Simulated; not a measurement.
## What a change of settings does to a run on LiPd

Structure from Materials Project entry mp-2744 (possibly hypothetical), not relaxed further.

First run: DFT, r2SCAN, all-electron PAW with datasets made for the crystal, scalar-relativistic.

Command: `dft run input.yaml --threads 1 --pin off --max-ram 2048MiB --backend cpu --events-out ev --progress --plain --runs-dir out` The run took about 33 s on 1 thread of a shared machine.

```yaml
crystal:
  lattice:
    - [2.7762261261, 0.0, 0.0]
    - [-1.388113063, 2.4042823518, 0.0]
    - [0.0, 0.0, 4.10621682]
  atoms:
    - { symbol: Li, position: [0.0, 0.0, 0.0] }
    - { symbol: Pd, position: [0.3333333333, 0.6666666667, 0.5] }
kpoints:
  mp_grid: { grid: [15, 15, 9] }
  band_path:
    path:
      - [0.0, 0.0, 0.0]
      - [0.5, 0.0, 0.0]
      - [0.3333333333, 0.3333333333, 0.0]
      - [0.0, 0.0, 0.0]
      - [0.0, 0.0, 0.5]
      - [0.5, 0.0, 0.5]
      - [0.3333333333, 0.3333333333, 0.5]
      - [0.0, 0.0, 0.5]
      - [0.5, 0.0, 0.5]
    npoints: 8
scf:
  occupations: { method: fermi_dirac, width: 0.05 }
hamiltonian:
  xc: r2scan
  pseudopotentials: { kind: all_electron, datasets: crystal }
output:
  forces: true
  stress: true
  eigenvalues: true
  efg: { contact_densities: true }
```

Result: converged; pressure -0.03 GPa; 10 SCF iterations.

Spin polarisation is left out, and whether a magnetic state lies lower isn't shown here.

The input is then changed:

```diff
@@ -22,8 +22,9 @@
     npoints: 8
 scf:
-  occupations: { method: fermi_dirac, width: 0.05 }
+  occupations: { method: fermi_dirac, width: 0.3 }
 hamiltonian:
   xc: r2scan
   pseudopotentials: { kind: all_electron, datasets: crystal }
+  dispersion: d3bjatm
 output:
   forces: true
```

(1) Predict the outcome of the changed run.

Answers

(1) It converged; pressure -1.18 GPa; 10 SCF iterations.
